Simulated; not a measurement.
# Al2O3: how settings move the results

An exercise on one series of results from a longer session: the logs are not shown, and one member is left open.

Method: DFT r2SCAN, scalar-relativistic, plane waves, PAW.

## The starting structure

The structure is trigonal, space group R3m (No. 160). The conventional cell has a = 3.002 Å, b = 3.002 Å, c = 17.300 Å, α = 90.00°, β = 90.00°, γ = 120.00°. Around Al (site symmetry 3m) lie 6 O at 1.96 to 1.98 Å. Al (site symmetry 3m) is surrounded by 5 O at 1.73 to 1.96 Å. O (site symmetry 3m) has 3 Al at 1.73 Å as nearest neighbours. Around O (site symmetry 3m) lie 4 Al at 1.92 to 1.98 Å. O (site symmetry 3m) is surrounded by 4 Al at 1.96 Å.

Coordinates:

```cif
data_structure
_symmetry_space_group_name_H-M 'R3m:H'
_symmetry_Int_Tables_number 160
_cell_length_a 3.0017
_cell_length_b 3.0017
_cell_length_c 17.3001
_cell_angle_alpha 90.000
_cell_angle_beta 90.000
_cell_angle_gamma 120.000
_cell_volume 134.99
loop_
_atom_site_label
_atom_site_type_symbol
_atom_site_symmetry_multiplicity
_atom_site_Wyckoff_symbol
_atom_site_fract_x
_atom_site_fract_y
_atom_site_fract_z
_atom_site_occupancy
Al1 Al 3 a 0.66667 0.33333 0.14039 1
Al2 Al 3 a 0.00000 0.00000 0.30674 1
O1 O 3 a 0.66667 0.33333 0.30516 1
O2 O 3 a 0.33333 0.66667 0.08454 1
O3 O 3 a 0.00000 0.00000 0.19349 1
```

Source of the structure: the Materials Project (structure only). It is taken as it stands there.

Set-up of the first run:

File input.yaml:

```yaml
crystal:
  lattice:
    - [1.500843248, 0.8665122532, 5.76671378]
    - [-1.500843248, 0.8665122532, 5.76671378]
    - [0.0, -1.7330245065, 5.76671378]
  atoms:
    - { symbol: Al, position: [0.80706128, 0.80706128, 0.80706128] }
    - { symbol: Al, position: [0.30673961, 0.30673961, 0.30673961] }
    - { symbol: O, position: [0.97182741, 0.97182741, 0.97182741] }
    - { symbol: O, position: [0.41787587, 0.41787587, 0.41787587] }
    - { symbol: O, position: [0.19349481, 0.19349481, 0.19349481] }
basis:
  ecutwfc: 500
kpoints:
  mp_grid: { grid: [6, 6, 6] }
hamiltonian:
  xc: r2scan
scf:
  occupations: { method: gaussian, width: 0.1 }
output:
  forces: true
  stress: true
  eigenvalues: true
```

Launch:

```
dft run input.yaml --threads 1 --pin off --max-ram 2560MiB --backend cpu --events-out ev --progress --plain --runs-dir out
```

Among the steps run: A first look at the start; The base run, for reference; Plane-wave cutoff set to 150 eV; Plane-wave cutoff set to 200 eV; Plane-wave cutoff: 250 eV; Plane-wave cutoff set to 300 eV; Plane-wave cutoff set to 350 eV; Plane-wave cutoff: 380 eV; Plane-wave cutoff set to 460 eV; Plane-wave cutoff: 520 eV; Plane-wave cutoff: 600 eV; Plane-wave cutoff: 700 eV; Plane-wave cutoff set to 850 eV.

One table of the session follows, with a row left open; its other results are not shown here.

It belongs to the step «The sweep of the plane-wave cutoff side by side». 

```
cutoff (eV)  ΔE (meV/atom)  pressure (GPa)  largest change of a force component (eV/Å)  gap on the mesh (eV)
        150          12081           -3.58                                       0.744                 3.500
        200           3993           15.62                                       0.112                 4.231
        250           1055            4.78                                       0.108                 4.952
        300            245            0.16                                       0.003                 5.048
        350           49.2            0.34                                       0.004                 5.066
        380           16.9            0.58                                       0.002                 5.083
        460           3.14            0.69                                       0.001                 5.086
        500           2.74            0.68                                       0.001                 5.086
        520              ?               ?                                           ?                     ?
        600           1.00            0.65                                       0.000                 5.085
        700           0.28            0.65                                       0.000                 5.085
        850           0.00            0.65                                       0.000                 5.085
```

**Question.** Estimate the row for cutoff (eV) = 520.

Worked estimate for «ΔE (meV/atom)». A straight line through the neighbours (500, 2.74) and (600, 1.00) gives 2.74 + (1.00 − 2.74) × (520 − 500) / (600 − 500) = 2.39; a parabola fitted to 4 rows on both sides gives 2.21.

As computed: ΔE (meV/atom): 2.44; pressure (GPa): 0.67; largest change of a force component (eV/Å): 0.001; gap on the mesh (eV): 5.085. In «ΔE (meV/atom)» the line misses by -0.05 and the parabola by -0.23.

Limits of these values: Warnings in the runs' records: cutoff below recommended.

Time and hardware: 13 of the runs behind this (r2SCAN single point; inputs of 5 atoms) needed 6.5 to 81 s of wall time each (median 16 s), on one thread of Intel Xeon Platinum 8488C (Sapphire Rapids). The hosts were shared with other jobs. The program was a development build.
